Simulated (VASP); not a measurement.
# SiO2 (P4_2/mnm) in VASP: a series of runs, part 2 of 2

VASP 6.6.1.

## 7. Equation of state, PBE+D3(BJ)

This step only gathers the single runs of the series.

What came out:

| Property | Result |
| --- | --- |
| Equilibrium volume | 7.91 Å³/atom |
| Bulk modulus at fixed shape and positions | 310 GPa |
| Pressure derivative of the bulk modulus | 4.2 (rough: it moves with the points fitted) |

Energy against volume, from the lowest point:
| volume (Å³/atom) | energy (meV/atom) |
| --- | --- |
| 7.575 | 14.80 |
| 7.732 | 3.98 |
| 7.890 | 0.00 |
| 8.048 | 2.21 |
| 8.206 | 9.99 |

Caveat: the cell was scaled at fixed shape and fractional positions, which overstates the stiffness of a crystal with free parameters, most of all of layers and chains.

The PBE+D3(BJ) equation of state behind this (6 atoms in its input) needed 2.3 min of wall time on 2 MPI ranks of Intel Xeon Platinum 8375C (Ice Lake). The host was shared with other jobs, which can slow a run.
